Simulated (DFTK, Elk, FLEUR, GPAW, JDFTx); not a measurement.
# TaN: energy against volume and a worked fit

```yaml
crystal:
  lattice:
    - [0.00000, 2.21132, 2.21132]
    - [2.21132, 0.00000, 2.21132]
    - [2.21132, 2.21132, 0.00000]
  atoms:
    - { symbol: Ta, position: [0.50000, 0.50000, 0.50000] }
    - { symbol: N, position: [0.00000, 0.00000, 0.00000] }
```

The cell comes from a database or a generator and needn't be the stable form of this composition.

The cell was scaled at fixed shape and fractions and run with JDFTx, PseudoDojo-SR-PBEsol-0.4.1-standard with smoothed tails, cutoff 1143 eV; PBEsol, k mesh 10 × 10 × 10 on the cell of 2 atoms, fermi-dirac occupations of 0.05 eV, no spin polarisation, no spin-orbit coupling. Energies are those that the program minimises, any entropy of the smearing included. For a metal such a mesh isn't converged to the digits shown.

```tsv
V (Å³/atom)	energy over the lowest row (meV/atom)
10.1645	8.84
10.3807	0.00
10.5970	1.48
10.8133	12.20
11.0295	31.17
11.2458	?
11.4621	90.44
```

Task: Fit the third-order Birch-Murnaghan form, give V0, B0 and B′, and predict the energy left open.

Result: With y = (V0/V)^(2/3), E = E0 + (9 V0 B0/16) [(y - 1)³ B′ + (y - 1)² (6 - 4y)]. Least squares through the rows shown give V0 = 10.4552 Å³/atom, E0 = -0.60 meV, B0 = 355.7 GPa (1 eV/Å³ = 160.218 GPa) and B′ = 4.46, with a largest miss of 0.01 meV. At V = 11.2458 the form with these constants gives 57.52 meV; the run gave 57.51 meV an atom. Other set-ups at this level, from all their volumes (Å³/atom, GPa): DFTK, PseudoDojo SR PBEsol 0.4.1 standard (PBEsol): V0 10.455, B0 355.4; Elk, all-electron APW+lo, large basis: V0 10.468, B0 353.9; FLEUR, all-electron, FLAPW: V0 10.471, B0 354.7; GPAW, PAW data sets generated for this functional: V0 10.479, B0 356.5.

The fit describes a very stiff metallic nitride, with a bulk modulus of 355.7 GPa. In rocksalt TaN this resistance to compression comes mainly from strong covalent mixing of Ta 5d with N 2p states, reinforced by the ionic attraction. The bonding p-d states are filled, and the electrons left over enter Ta d states at the Fermi level, which keeps the compound metallic without cancelling the bonding. The positive B′ reflects the steeper rise of short-range repulsion on compression.

The open energy is reproduced almost exactly, but it lies between fitted volumes, so this tests the smoothness of the curve rather than its extrapolation. The two runs with PseudoDojo potentials nearly coincide, while both all-electron volumes are slightly larger, which suggests that the small offset stems from the potentials rather than the codes. Uniform scaling probes neither shear nor phonon distortions, so the high bulk modulus establishes neither hardness nor dynamical stability.

Wall times with 2 atoms in the input, where recorded: PBEsol equation of state in GPAW, 2.2 min on one thread of Arm Neoverse V2. The hosts were shared, so the times are rough.
